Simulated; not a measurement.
# Structures of HfZn₂: which is lowest?

Plane-wave DFT with scalar-relativistic PAW potentials, cutoff 420 eV, Γ-centred meshes chosen by cell and gap, Gaussian smearing with energies taken to zero width. Every cell was relaxed (cell and atoms) in a run of its own, within the symmetry of its start. Functional: PBE.

Relaxed structures (starts from databases or built by putting these elements on another compound's sites):
A. P6_3/mmc, 6 atoms in the computed cell, a = 4.580 Å, c = 5.576 Å; sites (symmetry × multiplicity) Hf -6m2 × 2, Zn -3m. × 2 + -6m2 × 2; start: built
B. I4/mcm, 6 atoms in the computed cell, a = 6.346 Å, c = 5.958 Å; sites (symmetry × multiplicity) Hf 422 × 4, Zn m.2m × 8; start: built
C. Immm, 3 atoms in the computed cell, a = 3.006 Å, b = 4.238 Å, c = 8.297 Å; sites (symmetry × multiplicity) Hf mmm × 2, Zn mm2 × 4; start: built
D. I4/mmm, 3 atoms in the computed cell, a = 3.007 Å, c = 11.245 Å; sites (symmetry × multiplicity) Hf 4/mmm × 2, Zn 4mm × 4; start: built
E. Fd-3m, 6 atoms in the computed cell, a = 7.348 Å; sites (symmetry × multiplicity) Hf -43m × 8, Zn .-3m × 16; start: database

**Question.** Rank them by energy. Could pressure change the order?

**Answer.**
```csv
structure,group,E − E(lowest) (meV/atom),V (Å³/atom),gap on mesh (eV)
E,Fd-3m,0.0,16.53,0.00
D,I4/mmm,55,16.94,0.00
A,P6_3/mmc,87,16.88,0.00
C,Immm,261,17.61,0.00
B,I4/mcm,484,19.99,0.00
```

E is lowest, 55 meV/atom under D. The lowest is also the densest of these, so pressure wouldn't bring one of the others in at first order. Other structures may lie lower than all of these, and vibrations aren't counted.

Spin-orbit coupling is left out, which matters for the bands of heavy elements.

Cost: 5 timed runs behind this (PBE cell relaxation; inputs of 3 to 6 atoms) took 41 s to 8.2 min of wall time each (median 2.2 min), on one thread of Intel Xeon 6975P-C (Granite Rapids), where recorded. Launch command: `dft run input.yaml --threads 1 --pin off --max-ram 2560MiB --backend cpu --events-out ev --progress --plain --runs-dir out`. Some hosts were shared, so the times are rough. The program was a development build.
